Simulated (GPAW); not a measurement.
The system is BiTeBr.

```
CELL_PARAMETERS angstrom
4.30963 0.00000 0.00000
-2.15481 3.73224 0.00000
0.00000 0.00000 6.80777
ATOMIC_POSITIONS crystal
Bi 0.00000 0.00000 0.00615
Te 0.33333 0.66667 0.26093
Br 0.66667 0.33333 0.73292
```

The cell is a database's computed one.

Base run:

```yaml
Program: GPAW 26.7.0
Functional: PBE
Potentials_or_basis: GPAW PAW data sets (gpaw-data 1.2.1)
Cutoff: 600 eV
Basis: pw
k_mesh: 7 × 7 × 4
Occupations: fermi-dirac, width 0.05 eV
Spin: no spin polarisation
```

Its results: band gap on the k mesh 1.26 eV, direct; pressure 0.9 GPa; largest force 0.096 eV/Å.

Question: The run is repeated on the same cell with these changes: functional from PBE to r2SCAN; k mesh from 7 × 7 × 4 to 6 × 6 × 3. What comes out?

Answer: Band gap on the k mesh 1.74 eV, indirect (least direct gap 1.80 eV); pressure 0.1 GPa; largest force 0.060 eV/Å.

Several settings changed at once, so the effect can't be laid on one alone.

Caveats: spin-orbit coupling is left out, which as a rule narrows the gap of such compounds by several tenths of an eV; an odd mesh through Γ misses points on the zone boundary, where band edges often lie (some runs); this functional lacks dispersion, which binds the layers, so the pressure and a relaxed spacing across them are unreliable (some runs); the PAW data sets were made with another functional, which shifts forces and pressure a little (some runs); the mesh misses the band edges, which the band path finds closer together (some runs).

Wall times with 3 atoms in the input: PBE single point, 40 s; r2SCAN band structure, 4.2 min. They ran on one thread of Arm Neoverse V2. The times give a sense of scale, and aren't a controlled comparison. The hosts were shared with other jobs, which can slow a run.
